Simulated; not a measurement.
# WO3 (P4/nmm): band structure with PBE

Aim: the band structure of WO3 with PBE.

Program: an electronic-structure code. These are calculated values, not measurements. Logs are shortened: lines on timing, memory, paths and dates and some standing lists are left out, and cuts for length are marked.

## Step 1: The structure

Symmetry: P4/nmm, No. 129, tetragonal system. Conventional cell: a = 5.303 Å, b = 5.303 Å, c = 3.935 Å, α = 90.00°, β = 90.00°, γ = 90.00°. W (site symmetry 4mm) has 5 O at 1.73 to 1.89 Å as nearest neighbours. Around O (site symmetry 4mm) lie 1 W at 1.73 Å. Around O (site symmetry 2/m) lie 2 W at 1.89 Å.

## Step 2: Band structure, PBE

input.yaml reads:

```yaml
crystal:
  lattice:
    - [5.3031, 0.0, 0.0]
    - [0.0, 5.3031, 0.0]
    - [0.0, 0.0, 3.9348]
  atoms:
    - { symbol: W, position: [0.0, 0.5, 0.0664] }
    - { symbol: W, position: [0.5, 0.0, 0.9336] }
    - { symbol: O, position: [0.0, 0.5, 0.506] }
    - { symbol: O, position: [0.5, 0.0, 0.494] }
    - { symbol: O, position: [0.25, 0.25, 0.0] }
    - { symbol: O, position: [0.75, 0.25, 0.0] }
    - { symbol: O, position: [0.75, 0.75, 0.0] }
    - { symbol: O, position: [0.25, 0.75, 0.0] }
hamiltonian:
  xc: pbe
  pseudopotentials: { kind: paw }
kpoints:
  mp_grid: { grid: [5, 5, 7] }
  band_path:
    path:
      - [[0.0, 0.0, 0.0], [0.0, 0.5, 0.0], [0.5, 0.5, 0.0], [0.0, 0.0, 0.0], [0.0, 0.0, 0.5], [0.0, 0.5, 0.5], [0.5, 0.5, 0.5], [0.0, 0.0, 0.5]]
      - [[0.0, 0.5, 0.0], [0.0, 0.5, 0.5]]
      - [[0.5, 0.5, 0.0], [0.5, 0.5, 0.5]]
    npoints: 10
scf:
  occupations: { method: fermi_dirac, width: 0.05 }
  n_extra_bands: 20
output:
  forces: true
  stress: true
  eigenvalues: true
  fatbands: false
```

Potentials or basis: built-in PAW.

Run with:

```sh
$ dft run input.yaml --threads 4 --pin off --max-ram 11264MiB --backend cpu --events-out ev --progress --plain --runs-dir out
```

What it wrote:

```text
Warning: RAYON_NUM_THREADS=4 ignored (pool sized by the plan → 4); use --threads N
scf.n_extra_bands = 20 over 32 filled bands (N_el = 64.0): the run solves 52 bands
Engine: dft, aarch64-unknown-linux-gnu
Pseudopotentials: kind: paw
Pseudopotential: W, paw, valence charge 14, recommended cutoff 420 eV (normal), W.paw
Pseudopotential: O, paw, valence charge 6, recommended cutoff 420 eV (normal), O.paw
Functional definition: PBE
  parameter kappa = 0.804
  parameter beta = 0.06672455060314922
  exchange = pbe_x(kappa = kappa, mu = beta*pi^2/3)
  correlation = pbe_c(beta = beta)
Crystal: 8 atoms, lattice volume = 110.658 Å³
Basis set: ecut = 420 eV, 2141 PW (Γ), exchange–correlation on 72×72×54 points (8 copies of the dense FFT grid, shifted against one another)
Bands: 52, of which v1, the nominal top of the filled ones, is band 32 counted from 1 (31 counted from 0)
Symmetry: 16 space group operations
Space group: P4/nmm (ITA 129), of the structure as read, at distance tolerance 4.8e-5 Å
k-points: 24 of 175
Non-local potential: W, projectors of the file, l = 0: 3, l = 1: 2, l = 2: 2, l = 3: 1
Non-local potential: O, projectors of the file, l = 0: 2, l = 1: 2, l = 2: 1
PAW form: soft (Blöchl's): semilocal exchange-correlation on the pseudo side does not see the compensation charge
PAW one-centre angular grid: W, 590 points (default); XC on 64 Gauss nodes
PAW one-centre angular grid: O, 110 points (default); XC on 64 Gauss nodes
Initial density: superposition of atomic densities (neutral atoms: chi_scale 0, normalization atom), corrected by the library's trained network
Initial wavefunctions: pseudopotential atomic-orbital guess
Functional: x = pbe(κ = 0.804, μ = 0.2195149727645171), c = pbe(β = 0.06672455060314922)
SCF iter   1: F=—  HF=-24176.686714 eV  |F-HF|=—  |Δ(HF+E_count)|=         —  Δρ=2.82e-3  dr2=4.96e-3  ethr=1.77e-3  ⟨swp⟩=6.0  Hψ=5464  notcnv=0  defer=60
preconditioner: auto → Resta (q_TF=auto, 2.490 Å⁻¹)  ε∞=3.2  [insulator: Δε(μ)=0.654 eV  Ē_g=16.351 eV  σ=0.050 eV  W_gap=1.00  n_scr=30 (ndim 8)  ℏωp=24.5 eV  f_vac=0.199  D(μ)=0.00/eV (n_scr^D=0)  ε∞_Penn≈3.2]
SCF iter   2: F=—  HF=-24176.687380 eV  |F-HF|=—  |Δ(HF+E_count)|=   6.66e-4  Δρ=1.62e-3  dr2=1.37e-3  ethr=7.75e-6  ⟨swp⟩=2.1  Hψ=2193  notcnv=0  defer=251
SCF iter   3: F=—  HF=-24176.687652 eV  |F-HF|=—  |Δ(HF+E_count)|=   2.72e-4  Δρ=7.37e-4  dr2=4.79e-4  ethr=2.14e-6  ⟨swp⟩=2.0  Hψ=1375  notcnv=0  defer=251
SCF iter   4: F=—  HF=-24176.687723 eV  |F-HF|=—  |Δ(HF+E_count)|=   7.07e-5  Δρ=1.24e-4  dr2=1.39e-5  ethr=7.49e-7  ⟨swp⟩=2.1  Hψ=1470  notcnv=0  defer=251
SCF iter   5: F=—  HF=-24176.686896 eV  |F-HF|=—  |Δ(HF+E_count)|=   8.27e-4  Δρ=7.38e-5  dr2=5.95e-6  ethr=2.18e-8  ⟨swp⟩=2.0  Hψ=1593  notcnv=0  defer=251
SCF iter   6: F=—  HF=-24176.686896 eV  |F-HF|=—  |Δ(HF+E_count)|=   3.33e-7  Δρ=3.48e-5  dr2=1.17e-6  ethr=9.30e-9  ⟨swp⟩=2.0  Hψ=1478  notcnv=0  defer=251
SCF iter   7: F=-24176.686896 eV  HF=-24176.686896 eV  |F-HF|=4.58e-8  |Δ(HF+E_count)|=   2.43e-8  Δρ=7.26e-6  dr2=6.71e-8  ethr=1.56e-10  ⟨swp⟩=9.7  Hψ=6806  notcnv=0
SCF 1 converged in 7 iterations: F = -24176.686896 eV  dr2 = 6.71e-8
NSCF: frozen V_eff on 93 k-points
SCF converged after 7 iterations
Free energy (F): -24176.686896 eV
Harris-Foulkes:  -24176.686896 eV  (|F-HF|=4.58e-8)
Internal energy: -24176.686809 eV  (E = F + TS)
E sigma→0 (E₀):  -24176.686853 eV
Entropy (-TS):   -0.000088 eV (-0.011 meV/atom)
Fermi energy:    6.525338 eV
--- Per-component energies (eV) ---
  E_band       = -700.286351
  E_kinetic    = 1944.650452
  E_local      = -5468.187200  (includes V_loc(G=0)·N_el)
  E_nonlocal   = 283.887419
  E_hartree    = 2018.237033
  E_xc         = -971.401100
  E_vxc        = -1035.022326  (∫ρ·V_xc dr)
  E_paw        = -18072.174065  (= ΣΔE_a)
  E_vpaw       = -462.097412  (= ΣTr[D̂ρ^β])
  E_aug_tail   = 0.014801  (compensation charges beyond the density's cutoff)
  E_ewald      = -3911.714148
  E_smearing   = -0.000088  (= −TS)
  E_closure    = -0.000000  (closes the sum)
  Σ components = -24176.686896   (vs F -24176.686896, Δ=0.00e0)
--- Forces (eV/Å), atoms counted from 1 ---
  atom   1  W      0.00000000     0.00000000    -0.73725614
  atom   2  W      0.00000000     0.00000000     0.73725614
  atom   3  O      0.00000000     0.00000000     1.05954895
  atom   4  O      0.00000000     0.00000000    -1.05954895
  atom   5  O      0.00000000    -0.00000000     0.00000000
  atom   6  O      0.00000000     0.00000000    -0.00000000
  atom   7  O      0.00000000    -0.00000000    -0.00000000
  atom   8  O      0.00000000     0.00000000     0.00000000
  max |Σ_I F_I| component: 7.49e-29 eV/Å
--- Stress (GPa, compression-positive) ---
        6.412215       0.000000       0.000000
        0.000000       6.412215       0.000000
        0.000000       0.000000      10.079789
  P = ⅓ Tr σ = 7.6347 GPa (76.347 kbar)
--- Band table (eV; the first three rows and the last of 24) ---
  k-point 0: bands = ["-68.4852", "-68.4847", "-32.8922", "-32.8877", "-32.8001", "-32.8001", "-32.7256", "-32.7256", "-12.3523", "-11.6414", "-11.5259", "-11.4350", "-10.3072", "-10.3072", "-0.9977", "-0.6805", "0.5410", "2.0858", "2.0858", "2.9267", "3.2194", "3.2194", "3.3091", "3.3091", "3.5796", "4.5461", "4.5461", "4.6131", "4.9602", "5.0489", "5.0489", "6.1883", "6.8465", "7.8507", "7.8507", "11.2015", "11.2359", "11.2359", "11.6812", "11.8074", "12.6557", "13.0333", "16.7519", "18.4363", "18.4363", "18.6463", "20.1108", "20.2794", "20.3291", "20.4142", "20.8550", "23.0401"]
  k-point 1: bands = ["-68.4851", "-68.4847", "-32.9012", "-32.8965", "-32.7996", "-32.7996", "-32.7252", "-32.7252", "-12.2808", "-11.5229", "-11.4637", "-11.3261", "-10.3038", "-10.3038", "-0.9971", "-0.6810", "0.5563", "1.6323", "1.6323", "2.1785", "2.7495", "3.1301", "3.1301", "3.4521", "3.4521", "4.3542", "4.7473", "4.7473", "4.9168", "5.0490", "5.0490", "6.1900", "6.8494", "8.3270", "8.3270", "11.3168", "11.3168", "11.6799", "11.8072", "12.0611", "13.0568", "14.0415", "16.3958", "18.6095", "18.6095", "18.6319", "19.3437", "20.4769", "20.5950", "20.6453", "21.1838", "22.9249"]
  k-point 2: bands = ["-68.4851", "-68.4846", "-32.9214", "-32.9164", "-32.7985", "-32.7985", "-32.7243", "-32.7243", "-12.1608", "-11.5163", "-11.0370", "-10.9961", "-10.2962", "-10.2962", "-0.9967", "-0.6876", "0.5908", "0.7101", "1.0087", "1.0087", "1.0907", "2.8433", "2.8433", "3.4419", "3.4419", "4.0742", "4.8209", "5.0357", "5.0357", "5.3551", "5.3551", "6.1925", "6.8554", "9.2946", "9.2946", "11.5666", "11.5666", "11.6765", "11.8063", "13.1970", "14.3369", "15.7625", "16.0311", "18.2365", "18.6130", "19.0801", "19.0801", "20.9530", "20.9923", "21.3244", "21.3817", "22.5605"]
  k-point 23: bands = ["-68.4848", "-68.4848", "-32.9351", "-32.9346", "-32.8017", "-32.7946", "-32.7269", "-32.7199", "-11.7900", "-11.6618", "-10.6533", "-10.6455", "-10.4907", "-10.3271", "-0.8716", "-0.5484", "-0.2282", "-0.1805", "0.5908", "0.7050", "2.2188", "2.3446", "2.6417", "2.7063", "3.3054", "3.8495", "4.2150", "4.3591", "4.5723", "4.6583", "5.6916", "5.7496", "10.0297", "10.0626", "10.1775", "10.3968", "11.6044", "11.8496", "13.0736", "13.7208", "16.2599", "16.4274", "17.2201", "17.6231", "18.4581", "18.7380", "18.7404", "18.9107", "21.0663", "21.2850", "21.3052", "21.5091"]
```

Wall time 5.6 s (4 threads of Arm Neoverse V2, shared host); peak memory 0.54 GiB.

What came out:

```
Free energy             : -24176.6869 eV
Pressure                : 7.6 GPa
Largest force           : 1.060 eV/Å
Band gap on the k mesh  : 0.65 eV, indirect (least direct gap 0.66 eV)
Band gap along the path : 0.65 eV, indirect (least direct gap 0.66 eV)
```

Forces in eV/Å, atoms in the order of the input:
```
W    0.000  0.000 -0.737
W    0.000  0.000  0.737
O    0.000  0.000  1.060
O    0.000  0.000 -1.060
O    0.000  0.000  0.000
O    0.000  0.000  0.000
O    0.000  0.000  0.000
O    0.000  0.000  0.000
```

Stress tensor (GPa, compression positive):
```
 6.41  0.00  0.00
 0.00  6.41  0.00
 0.00  0.00 10.08
```

Levels at the corners of the path, in eV from the valence-band top:
```tsv
point	band 30	band 31	band 32	band 33	band 34	band 35
Γ	-1.15	-1.15	-0.01	0.65	1.66	1.66
X	-1.99	-0.81	-0.81	3.21	3.21	3.54
M	-1.64	-1.47	-1.47	1.80	1.80	4.13
Γ	-1.15	-1.15	-0.01	0.65	1.66	1.66
Z	-0.37	-0.37	0.00	0.66	3.94	3.94
R	-0.88	-0.66	-0.66	3.48	3.48	4.60
A	-1.84	-0.39	-0.39	3.97	3.97	4.12
Z	-0.37	-0.37	0.00	0.66	3.94	3.94
X	-1.99	-0.81	-0.81	3.21	3.21	3.54
R	-0.88	-0.66	-0.66	3.48	3.48	4.60
M	-1.64	-1.47	-1.47	1.80	1.80	4.13
A	-1.84	-0.39	-0.39	3.97	3.97	4.12
```

Caveat: the pressure holds a Pulay correction of +0.6 GPa for the finite cutoff; spin-orbit coupling is left out, which moves the levels of the heavy elements; the cell was measured hot, at 1200 K; forces of over 1 eV/Å show positions far from the minimum, so gaps and moduli don't describe the material at rest.
